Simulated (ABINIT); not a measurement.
# ZrO2: single point with PBEsol

The system is ZrO2.

```
Zr O
1.0
     0.00000    2.54507    2.54507
     2.54507    0.00000    2.54507
     2.54507    2.54507    0.00000
Zr O
1 2
Cartesian
  0.0000 0.0000 0.0000
  3.8176 3.8176 3.8176
  1.2725 1.2725 1.2725
```

Measurements of this composition are mostly on another form, of space group No. 14.

```json
{"Program": "ABINIT 10.8.3 (patched build)", "Task": "single point", "Functional": "PBEsol", "Potentials or basis": "JTH PAW PBE v2.0", "Cutoff": "626 eV", "k mesh": "7 × 7 × 7", "Occupations": "fermi-dirac, width 0.05 eV", "Spin": "no spin polarisation", "Fine-grid cutoff": "1224.51 eV", "Exchange and correlation inside the PAW spheres": "full angular mesh (pawxcdev 0, this build's default; the released program takes 1)"}
```

```yaml
Pressure: -4.3 GPa
Band_gap_on_the_k_mesh: 3.37 eV, indirect (least direct gap 3.82 eV)
Valence_electrons_inside_the_program's_atomic_spheres: Zr 8.86; O 4.61
```

Levels at points of the mesh, in eV from the valence-band top:
```csv
k point,band 10,band 11,band 12,band 13,band 14,band 15
"(0.00, 0.00, 0.00)",-0.45,-0.45,-0.45,3.37,3.37,6.45
```

It took 18 s on 1 thread of Arm Neoverse V2, with other jobs on the host, peak memory 0.12 GiB.

Caveat: the PAW data sets were made with another functional, which shifts forces and pressure a little; an odd mesh through Γ misses points on the zone boundary, where band edges often lie.
